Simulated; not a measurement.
**LaGaO3 (R-3c): a single-point run**

The task is a single-point run on LaGaO3 (R-3c). The structure is shown as the input types it.

Method: DFT PBE, scalar-relativistic, plane waves, PAW.

### Step 1. The starting structure

Symmetry: R-3c, No. 167, trigonal system. Conventional cell: a = 5.595 Å, b = 5.595 Å, c = 13.461 Å, α = 90.00°, β = 90.00°, γ = 120.00°. Around La (site symmetry 32) lie 3 O at 2.41 Å. Around Ga (site symmetry -3) lie 6 O at 2.00 Å. Around O (site symmetry 2) lie 2 Ga at 2.00 Å and 1 La at 2.41 Å.

As a file:

```cif
data_structure
_symmetry_space_group_name_H-M 'R-3c:H'
_symmetry_Int_Tables_number 167
_cell_length_a 5.5949
_cell_length_b 5.5949
_cell_length_c 13.4611
_cell_angle_alpha 90.000
_cell_angle_beta 90.000
_cell_angle_gamma 120.000
_cell_volume 364.92
loop_
_atom_site_label
_atom_site_type_symbol
_atom_site_symmetry_multiplicity
_atom_site_Wyckoff_symbol
_atom_site_fract_x
_atom_site_fract_y
_atom_site_fract_z
_atom_site_occupancy
La1 La 6 a 0.33333 0.66667 0.91667 1
Ga1 Ga 6 b 0.00000 0.00000 0.00000 1
O1 O 18 e 0.56884 0.00000 0.25000 1
```

### Step 2. The run

Contents of input.yaml:

```yaml
crystal:
  lattice:
    - [2.797457138908, 1.615112632195, 4.4870222705]
    - [-2.797457138908, 1.615112632195, 4.4870222705]
    - [0.0, -3.23022526439, 4.4870222705]
  atoms:
    - { symbol: La, position: [0.25, 0.25, 0.25] }
    - { symbol: La, position: [0.75, 0.75, 0.75] }
    - { symbol: Ga, position: [0.0, 0.0, 0.0] }
    - { symbol: Ga, position: [0.5, 0.5, 0.5] }
    - { symbol: O, position: [0.8188359655, 0.6811640345, 0.25] }
    - { symbol: O, position: [0.25, 0.8188359655, 0.6811640345] }
    - { symbol: O, position: [0.6811640345, 0.25, 0.8188359655] }
    - { symbol: O, position: [0.1811640345, 0.3188359655, 0.75] }
    - { symbol: O, position: [0.75, 0.1811640345, 0.3188359655] }
    - { symbol: O, position: [0.3188359655, 0.75, 0.1811640345] }
basis:
  ecutwfc: 420
  ecutrho_ratio: 1
kpoints:
  mp_grid: { grid: [6, 6, 6] }
hamiltonian:
  xc: pbe
scf:
  occupations: { method: gaussian, width: 0.05 }
  max_iter: 60
output:
  forces: true
  stress: true
```

The run is started by

```
$ dft run input.yaml --threads 4 --pin off --max-ram 8192MiB --backend cpu --events-out ev --progress --plain --runs-dir out
```

Q: Will this input give a usable result? If not, why, and what should change?

The program finished normally, with warnings (cutoff below recommended). It gives a pressure of 15 GPa, which is large; a structure far from rest gives such values too, whatever the setting.

In the input, basis.ecutrho_ratio is 1. The grid or cutoff for the density and potential is too coarse for the wavefunction basis: a density holds Fourier components up to twice the waves' wavevector.

To check: set basis.ecutrho_ratio to 4.

Time and hardware: one of the runs behind this, the PBE single point (10 atoms in its input), took 23 s of wall time on 4 threads of Arm Neoverse V1, with a peak memory of 0.82 GiB. The host was shared, so the time is rough. The program was a development build.
